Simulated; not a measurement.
A run of the program is set up as follows.

input.yaml

```yaml
crystal:
  lattice:
    - [2.9194, 0.0, 0.0]
    - [-1.4597, 2.5282745638, 0.0]
    - [0.0, 0.0, 4.713]
  atoms:
    - { symbol: Ti, position: [0.3333333333, 0.6666666667, 0.72126] }
    - { symbol: Ti, position: [0.6666666667, 0.3333333333, 0.27874] }
    - { symbol: O, position: [0.0, 0.0, 0.0] }
kpoints:
  mp_grid: { grid: [10, 10, 6] }
scf:
  occupations: { method: fermi_dirac, width: 0.05 }
hamiltonian:
  xc: pbesol
  pseudopotentials: { kind: all_electron, lapw: { basis_error: 0.002 } }
output:
  forces: true
  stress: true
relax:
  f_tol: 0.01
  max_steps: 60
  cell: {}
```

Potentials or basis: all-electron LAPW, scalar-relativistic.

The run is started by

```sh
$ dft run input.yaml --threads 2 --pin off --max-ram 8192MiB --backend cpu --events-out ev --progress --plain --runs-dir out
```

(1) Estimate the space group after relaxing (to 0.05 Å).

(2) Predict the relaxed cell.

(3) Estimate the relaxed volume.

## Answers

(1) P-3m1 (No. 164).

(2) a = 2.953 Å, b = 2.953 Å, c = 4.723 Å, α = 90.00°, β = 90.00°, γ = 120.00°.

(3) 11.89 Å³/atom.

Timing: the PBEsol cell relaxation behind this (3 atoms in its input) took 40 s of wall time on 2 threads of Arm Neoverse V2, with a peak memory of 0.46 GiB. The host was shared with other jobs. The program was a development build.
